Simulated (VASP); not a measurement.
# Al2O3 (P-3m1) in VASP: notebook

Aim: see how the results for Al2O3 move with the level of theory and the settings. Levels: PBE0, LDA, AM05+D4. Tasks: band structure, evGW0 quasiparticle levels.

Program: VASP 6.6.1. These are calculated values, not measurements. Logs are shortened: lines on timing, memory, paths and dates and some standing lists are left out, and cuts for length are marked.

### 1 Starting point

It takes space group P-3m1 (No. 164, trigonal). Conventional cell: a = 3.017 Å, b = 3.017 Å, c = 7.575 Å, α = 90.00°, β = 90.00°, γ = 120.00°. Around Al (site symmetry 3m) lie 4 O at 1.68 to 1.84 Å. Around O (site symmetry -3m) lie 2 Al at 1.68 Å. Around O (site symmetry 3m) lie 3 Al at 1.84 Å.

Measurements of this composition are mostly on another form, of space group No. 167.

### 2 Band structure, PBE0

Input file POSCAR:

```
Al2O3
1.0
    3.0174825440      0.0000000000      0.0000000000
   -1.5087412720      2.6132165386      0.0000000000
    0.0000000000      0.0000000000      7.5746360022
Al O
2 3
Direct
    0.0000000000      0.0000000000      0.7220490000
    0.0000000000      0.0000000000      0.2779510000
    0.0000000000      0.0000000000      0.5000000000
    0.6666666667      0.3333333333      0.8005460000
    0.3333333333      0.6666666667      0.1994540000
```

Input file INCAR.step1:

```
  PREC = Accurate
  ENCUT = 520
  EDIFF = 1E-5
  ISMEAR = 0
  SIGMA = 0.02
  LREAL = F
  LASPH = T
  NELM = 60
  ALGO = Normal
  ISIF = 2
  LWAVE = T
  LCHARG = F
  NBANDS = 20
  GGA = PE
  KPAR = 4
```

Input file INCAR.step2:

```
  PREC = Accurate
  ENCUT = 520
  EDIFF = 1E-7
  ISMEAR = 0
  SIGMA = 0.02
  LREAL = F
  LASPH = T
  NELM = 60
  ALGO = Normal
  ISIF = 2
  LWAVE = F
  LCHARG = F
  GGA = PE
  LHFCALC = T
  AEXX = 0.25
  PRECFOCK = Fast
  NBANDS = 20
  ISTART = 1
  HFRCUT = -1
  KPAR = 4
```

Input file KPOINTS:

```
regular mesh
0
Gamma
  6 6 2
```

Input file KPOINTS_OPT:

```
path GMKGALHA,LM,KH
12
line-mode
reciprocal
 0.0000000000  0.0000000000  0.0000000000  G
 0.5000000000  0.0000000000  0.0000000000  M

 0.5000000000  0.0000000000  0.0000000000  M
 0.3333333333  0.3333333333  0.0000000000  K

 0.3333333333  0.3333333333  0.0000000000  K
 0.0000000000  0.0000000000  0.0000000000  G

 0.0000000000  0.0000000000  0.0000000000  G
 0.0000000000  0.0000000000  0.5000000000  A

 0.0000000000  0.0000000000  0.5000000000  A
 0.5000000000  0.0000000000  0.5000000000  L

 0.5000000000  0.0000000000  0.5000000000  L
 0.3333333333  0.3333333333  0.5000000000  H

 0.3333333333  0.3333333333  0.5000000000  H
 0.0000000000  0.0000000000  0.5000000000  A

 0.5000000000  0.0000000000  0.5000000000  L
 0.5000000000  0.0000000000  0.0000000000  M

 0.3333333333  0.3333333333  0.0000000000  K
 0.3333333333  0.3333333333  0.5000000000  H
```

Potentials or basis: VASP PAW PBE potentials, release 64 (Al, O).

On the command line:

```console
cat potpaw_PBE.64/Al/POTCAR potpaw_PBE.64/O/POTCAR > POTCAR
cp INCAR.step1 INCAR
mpirun -np 4 vasp_std > vasp.out
cp INCAR.step2 INCAR
mpirun -np 4 vasp_std > vasp.out
```

OUTCAR:

```text
PREC = Accurate
   ENCUT = 520
   EDIFF = 1E-7
   ISMEAR = 0
   LREAL = F
   LASPH = T
   NELM = 60
   ISIF = 2
   GGA = PE
   LHFCALC = T
   AEXX = 0.25
   PRECFOCK = Fast
   ISTART = 1

 ion  position               nearest neighbor table
   1  0.000  0.000  0.722-   3 1.68   4 1.84   4 1.84   4 1.84   2 3.36
   2  0.000  0.000  0.278-   3 1.68   5 1.84   5 1.84   5 1.84   1 3.36
   3  0.000  0.000  0.500-   1 1.68   2 1.68
   4  0.667  0.333  0.801-   1 1.84   1 1.84   1 1.84
   5  0.333  0.667  0.199-   2 1.84   2 1.84   2 1.84

  LATTYP: Found a hexagonal cell.
 ALAT       =     3.0174825440
 C/A-ratio  =     2.5102501478

  Lattice vectors:

 A1 = (   3.0174825440,   0.0000000000,   0.0000000000)
 A2 = (  -1.5087412720,   2.6132165386,   0.0000000000)
 A3 = (   0.0000000000,   0.0000000000,   7.5746360022)

Analysis of symmetry for initial positions (statically):
=====================================================================
 Subroutine PRICEL returns:
 Original cell was already a primitive cell.

 Routine SETGRP: Setting up the symmetry group for a
 hexagonal supercell.

 Subroutine GETGRP returns: Found 12 space group operations
 (whereof 12 operations were pure point group operations)
 out of a pool of 24 trial point group operations.

The static configuration has the point symmetry D_3d.

Analysis of symmetry for dynamics (positions and initial velocities):
=====================================================================
 Subroutine PRICEL returns:
 Original cell was already a primitive cell.

 Routine SETGRP: Setting up the symmetry group for a
 hexagonal supercell.

 Subroutine GETGRP returns: Found 12 space group operations
 (whereof 12 operations were pure point group operations)
 out of a pool of 24 trial point group operations.

The dynamic configuration has the point symmetry D_3d.

 Subroutine INISYM returns: Found 12 space group operations
 (whereof 12 operations are pure point group operations),
 and found     1 'primitive' translations

----------------------------------------------------------------------------------------

                                     Primitive cell

  volume of cell :      59.7285

[... 90 lines left out ...]
   ISYM   =      3    0-nonsym 1-usesym 2-fastsym
   POTIM  = 0.5000    time-step for ionic-motion
   TEBEG  =    0.0;   TEEND  =   0.0 temperature during run
   PSTRESS=    0.0 pullay stress
   NELECT =      24.0000    total number of electrons
   NUPDOWN=      -1.0000    fix difference up-down
   EMIN   =  10.00;   EMAX   =-10.00  energy-range for DOS
   EFERMI =   0.00;   METHOD = LEGACY
   ISMEAR =     0;   SIGMA  =   0.02  broadening in eV -4-tet -1-fermi 0-gaus
   EFERMI_NEDOS =   21; number of points for ismear=-14 and -15
   IALGO  =     38    algorithm
   IMIX   =      1    mixing-type and parameters
     AMIX     =   0.40;   BMIX     =  1.00
     AMIX_MAG =   1.60;   BMIX_MAG =  1.00
  volume/ion in A,a.u.               =      11.95        80.61
  Fermi-wavevector in a.u.,A,eV,Ry     =   1.208049  2.282882 19.856107  1.459383
  Thomas-Fermi vector in A             =   2.343669
   LORBIT       =      0    0 simple, 1 ext, 2 COOP (PROOUT), +10 PAW based schemes
   GGA     = PE    functional components
   LHFCALC =     T    Hartree Fock is set to
   PRECFOCK=fast      Normal, Fast or Accurate (Low or Medium for compatibility)
   ENCUT4O =  -1.0   cutoff for four orbital integrals eV
   NKREDX  =     1    reduce k-point grid by
   NKREDY  =     1    reduce k-point grid by
   NKREDZ  =     1    reduce k-point grid by
   AEXX    =    0.2500 exact exchange contribution
   HFSCREEN=    0.0000 screening length (either q_TF or 0.3 A-1)
   HFSCREENC=   0.0000 screening length for correlation (either q_TF or 0.3 A-1)
   ENCUTFOCK=  -1.0 apply spherical cutoff to Coloumb kernel
   IVDW    =     0    specifies the selected vdW correction
   LEPSILON=     F    determine dielectric tensor
   LRPA    =     F    only Hartree local field effects (RPA)
 non-spin polarized calculation
 Gauss-broadening in eV      SIGMA  =   0.02
  energy-cutoff  :      520.00
  volume of cell :       59.73
 maximum number of plane-waves:      1624
 NGX is ok and might be reduce to    24
  NGX = 14; NGY = 14; NGZ = 36

 number of electron      24.0000012 magnetization

 Free energy of the ion-electron system (eV)
  ---------------------------------------------------
  ext. energy  EPLUGINS =         0.00000000
  ---------------------------------------------------
  free energy    TOTEN  =       -45.97192123 eV

  energy without entropy =      -45.97192123  energy(sigma->0) =      -45.97192123

 E-fermi :   2.3425     XC(G=0):  -7.6150

 val. band max:        2.2559715762   @ k =   0.0000   0.0000   0.0000
 cond. band min:       6.9160317508   @ k =   0.0000   0.0000   0.0000
 fundamental gap:      4.6600601746
 Fermi energy:         2.3424957305

 k-point     1 :       0.0000    0.0000    0.0000
  band No.  band energies     occupation
      1     -19.0148      2.00000
      2     -18.8111      2.00000
      3     -16.1256      2.00000
      4      -3.9626      2.00000
      5      -2.5432      2.00000
      6      -1.5965      2.00000
[... 311 lines left out ...]
     19      16.3108      0.00000
     20      16.6498      0.00000

------------------------ aborting loop because EDIFF is reached ----------------------------------------

  FORCE on cell =-STRESS in cart. coord.  units (eV):
  Direction    XX          YY          ZZ          XY          YZ          ZX
  --------------------------------------------------------------------------------------
  -------------------------------------------------------------------------------------
  Total       -1.9421881     -1.9421881     -2.2798874     -0.0000000      0.0000000      0.0000000
  in kB      -52.0978664    -52.0978664    -61.1564191     -0.0000000      0.0000000      0.0000000
  external PRESSURE =     -55.1173840 kB  Pullay stress =       0.0000000 kB

 VOLUME and BASIS-vectors are now :
 -----------------------------------------------------------------------------
  energy-cutoff  :      520.00
  volume of cell :       59.73
      direct lattice vectors                 reciprocal lattice vectors
     3.017482544  0.000000000  0.000000000     0.331402083  0.191335082  0.000000000
    -1.508741272  2.613216539  0.000000000     0.000000000  0.382670163  0.000000000
     0.000000000  0.000000000  7.574636002     0.000000000  0.000000000  0.132019545

 POSITION                                       TOTAL-FORCE (eV/Angst)
 -----------------------------------------------------------------------------------
      0.00000      0.00000      5.46926        -0.000000      0.000000     -0.229462
      0.00000      0.00000      2.10538         0.000000     -0.000000      0.229462
      0.00000      0.00000      3.78732        -0.000000      0.000000      0.000000
      1.50874      0.87107      6.06384        -0.000000      0.000000     -0.435708
     -0.00000      1.74214      1.51079        -0.000000     -0.000000      0.435708
 -----------------------------------------------------------------------------------
    total drift:                                0.000000      0.000000     -0.000000

  FREE ENERGIE OF THE ION-ELECTRON SYSTEM (eV)
  ---------------------------------------------------
  free  energy   TOTEN  =       -45.9719212263 eV

  energy  without entropy=      -45.9719212263  energy(sigma->0) =      -45.97192123
```

OSZICAR.step1:

```text
N       E                     dE             d eps       ncg     rms          rms(c)
DAV:   1     0.105745503930E+03    0.10575E+03   -0.12588E+04   560   0.110E+03
DAV:   2    -0.340449928069E+02   -0.13979E+03   -0.13452E+03   672   0.239E+02
DAV:   3    -0.417010314157E+02   -0.76560E+01   -0.76300E+01   716   0.582E+01
DAV:   4    -0.417643697408E+02   -0.63338E-01   -0.63322E-01   728   0.588E+00
DAV:   5    -0.417650577118E+02   -0.68797E-03   -0.68795E-03   688   0.615E-01    0.138E+01
DAV:   6    -0.363108487062E+02    0.54542E+01   -0.18394E+01   604   0.292E+01    0.517E+00
DAV:   7    -0.362431847068E+02    0.67664E-01   -0.46630E-01   680   0.516E+00    0.272E+00
DAV:   8    -0.361938898707E+02    0.49295E-01   -0.85364E-02   732   0.269E+00    0.900E-01
DAV:   9    -0.361896223932E+02    0.42675E-02   -0.38633E-02   736   0.177E+00    0.233E-01
DAV:  10    -0.361910046804E+02   -0.13823E-02   -0.53585E-03   652   0.517E-01    0.147E-01
DAV:  11    -0.361913564297E+02   -0.35175E-03   -0.11849E-03   632   0.223E-01    0.375E-02
DAV:  12    -0.361913400613E+02    0.16368E-04   -0.12935E-04   744   0.927E-02    0.120E-02
DAV:  13    -0.361913459386E+02   -0.58773E-05   -0.26764E-05   624   0.390E-02
   1 F= -.36191346E+02 E0= -.36191346E+02  d E =-.293628E-17
```

Run time: 14 min. Hardware: 4 MPI ranks of AMD EPYC 9R45 (Zen 5), shared host; peak memory 0.22 GiB.

What came out:

* Free energy: -45.9719 eV
* Pressure: -5.5 GPa
* Largest force: 0.436 eV/Å
* Band gap on the k mesh: 4.66 eV, direct
* Band gap along the path: 4.66 eV, direct

Forces on the atoms (eV/Å):
```
Al   0.000  0.000 -0.229
Al   0.000  0.000  0.229
O    0.000  0.000  0.000
O    0.000  0.000 -0.436
O    0.000  0.000  0.436
```

Levels at the corners of the path, in eV from the valence-band top:
```tsv
point	band 9	band 10	band 11	band 12	band 13	band 14	band 15	band 16
Γ	-3.84	-2.49	0.00	0.00	4.66	6.80	9.91	13.15
M	-3.74	-3.37	-1.89	-0.52	7.03	8.75	10.89	11.56
M	-3.74	-3.37	-1.89	-0.52	7.03	8.75	10.89	11.56
K	-3.77	-3.71	-1.51	-1.51	9.35	9.35	10.26	12.88
K	-3.77	-3.71	-1.51	-1.51	9.35	9.35	10.26	12.88
Γ	-3.84	-2.49	0.00	0.00	4.66	6.80	9.91	13.15
Γ	-3.84	-2.49	0.00	0.00	4.66	6.80	9.91	13.15
A	-3.83	-3.23	0.00	0.00	5.63	5.76	10.71	11.42
A	-3.83	-3.23	0.00	0.00	5.63	5.76	10.71	11.42
L	-3.63	-3.61	-1.82	-0.52	7.52	8.08	10.72	11.35
L	-3.63	-3.61	-1.82	-0.52	7.52	8.08	10.72	11.35
H	-3.70	-3.70	-1.59	-1.59	9.36	9.36	10.29	12.97
H	-3.70	-3.70	-1.59	-1.59	9.36	9.36	10.29	12.97
A	-3.83	-3.23	0.00	0.00	5.63	5.76	10.71	11.42
L	-3.63	-3.61	-1.82	-0.52	7.52	8.08	10.72	11.35
M	-3.74	-3.37	-1.89	-0.52	7.03	8.75	10.89	11.56
K	-3.77	-3.71	-1.51	-1.51	9.35	9.35	10.26	12.88
H	-3.70	-3.70	-1.59	-1.59	9.36	9.36	10.29	12.97
```

Caveat: the PAW data sets were made with another functional, which shifts forces and pressure a little.

[end of part 1 of 2]
